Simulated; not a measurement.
**Fe3Ge: the effect of functional**

Fe3Ge:

```
Ge Fe
1.0
     0.00000    2.87559    2.87559
     2.87559    0.00000    2.87559
     2.87559    2.87559    0.00000
Ge Fe
1 3
Direct
  0.00000 0.00000 0.00000
  0.75000 0.75000 0.75000
  0.25000 0.25000 0.25000
  0.50000 0.50000 0.50000
```

The cell comes from a database or a generator and needn't be the stable form of this composition.

Alike in all runs:

| Quantity | Value |
| --- | --- |
| Program | unnamed code |
| Task | band structure |
| Potentials or basis | all-electron LAPW, scalar-relativistic |
| Cutoff | 282 eV (chosen from the basis error) |
| Basis error allowed | 0.002 eV/atom |
| k mesh | 8 × 8 × 8 |
| Occupations | fermi-dirac, width 0.05 eV |
| Spin | collinear spin, ferromagnetic start |
| Starting moments | [0.0, 3.0, 3.0, 3.0] μB |

**Question.** One run gave: pressure -0.5 GPa; moment 7.08 μB. Which functional did it use?
A. r2SCAN
B. PBEsol
C. LDA

**Answer.** A.

```csv
functional,pressure (GPa),moment (μB)
PBEsol,-10.9,5.66
LDA,-19.2,5.18
r2SCAN,-0.5,7.08
```

Wall time of the runs with 4 atoms in the input: LDA band structure, 22 s; PBEsol band structure, 23 s; r2SCAN band structure, 34 s. They ran on 4 threads of Arm Neoverse V2. The times give a sense of scale, and aren't a controlled comparison. The hosts were shared with other jobs. The program was a development build.
